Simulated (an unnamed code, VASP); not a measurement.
## Sc3H2: VASP beside the unnamed code

```xyz
5
Lattice="3.2187 0.0000 0.0000 -1.6093 2.7875 0.0000 0.0000 0.0000 24.2561" Properties=species:S:1:pos:R:3 pbc="T T T"
Sc    1.6093    0.9292    8.5000
Sc    0.0000    1.8563   11.1077
Sc   -0.0003   -0.0027   13.7415
H    -0.0004    3.7139   14.7073
H    -0.0004    1.8557   13.1349
```

Alike in both runs: functional PBEsol; k mesh 9 × 9 × 1; occupations gaussian, width 0.1 eV; no spin polarisation.

The unnamed code relaxed the structure, and its values are those at the end. VASP's run is a single point on that final structure, the one shown.

```csv
,VASP,unnamed code
version,VASP 6.6.1,unnamed code
potentials or method,"VASP PAW PBE potentials, release 64 (Sc_sv, H)","scalar-relativistic, plane waves, PAW"
plane-wave cutoff (eV),520,420
valence electrons in the cell,35,35
```

|  | VASP | unnamed code | unnamed code less VASP |
| --- | --- | --- | --- |
| gap on the k mesh at the Fermi level (eV) | none | none | - |
| rms of the force components (eV/Å) | 0.005 | 0.002 | -0.0031 |
| work function, face that differs most (eV) | 3.66 | 3.66 | -0.004 |

A gap of «none» marks a metal or a gap that the smearing closes. With one functional, cell and mesh, what is left measures potentials, basis and numerics.

Caveats: the PAW data sets were made with another functional, which shifts forces and pressure a little (VASP).
